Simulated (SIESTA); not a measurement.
A run of SIESTA 5.4.2 is set up as follows.

CrB2.fdf

```
SystemName                      CrB2
SystemLabel                     CrB2
NumberOfSpecies                 2
NumberOfAtoms                   3
%block ChemicalSpeciesLabel
  1  24 Cr
  2   5 B
%endblock ChemicalSpeciesLabel

LatticeConstant                 1.0 Ang
%block LatticeVectors
     2.9700000000     0.0000000000     0.0000000000
    -1.4850000000     2.5720954492     0.0000000000
     0.0000000000     0.0000000000     3.0700000000
%endblock LatticeVectors
AtomicCoordinatesFormat         Fractional
%block AtomicCoordinatesAndAtomicSpecies
     0.0000000000     0.0000000000     0.0000000000  1  Cr
     0.6666666667     0.3333333333     0.5000000000  2  B
     0.3333333333     0.6666666667     0.5000000000  2  B
%endblock AtomicCoordinatesAndAtomicSpecies

%block kgrid.MonkhorstPack
    7   0   0  0.0
    0   7   0  0.0
    0   0   6  0.0
%endblock kgrid.MonkhorstPack
XC.Functional                   GGA
XC.Authors                      PBE
PAO.BasisSize                   DZP
PAO.EnergyShift                 0.002 Ry
Mesh.Cutoff                     800 Ry
Spin                            polarized
%block DM.InitSpin
    1   3.000
    2   0.000
    3   0.000
%endblock DM.InitSpin
OccupationFunction              FD
ElectronicTemperature           0.05 eV
MaxSCFIterations                200
SCF.MustConverge                false
SCF.Mixer.Method                Pulay
SCF.Mixer.Weight                0.1
SCF.Mixer.History               10
SCF.DM.Tolerance                5.0e-05
SCF.H.Tolerance                 1.0e-03 eV
WriteForces                     true
Charge.Mulliken                 end
OpticalCalculation              true
Optical.Energy.Minimum          0.0 eV
Optical.Energy.Maximum          40 eV
Optical.Broaden                 0.2 eV
%block Optical.Mesh
  7 7 6
%endblock Optical.Mesh
Optical.OffsetMesh              true
Optical.PolarizationType        polarized
%block Optical.Vector
  0.0 0.0 1.0
%endblock Optical.Vector
```

Potentials or basis: PseudoDojo 0.4 standard (PBE files), DZP (energy shift 0.002 Ry).

Launch:

```bash
$ siesta CrB2.fdf > CrB2.out 2>&1
```

Question: What does it give for the band gap on the k mesh?

Answer: None (metal or under the smearing width).

Question: Predict the pressure.

Answer: -0.4 GPa.

Question: Predict the site moments.

Answer: Cr +1.84; B -0.10 μB.

Question: What does it give for the net moment?

Answer: 1.64 μB per cell.

Stress tensor (GPa, compression positive):
```
 2.62  0.00  0.00
 0.00  2.62  0.00
 0.00  0.00 -6.59
```

Caveat: the basis holds too few empty states to meet the f-sum rule, so the spectrum is short of weight at high energy; semicore shells carry a single zeta, which can move pressures by several GPa and volumes by a few percent; the basis of atomic orbitals isn't converged, which shifts pressures, moduli and gaps; a cell with one magnetic atom can't hold antiferromagnetic order, which such compounds often take.

The SIESTA run behind this (3 atoms in its input) took 11 min of wall time on one thread of Arm Neoverse V1. The host was shared, so the time is rough.
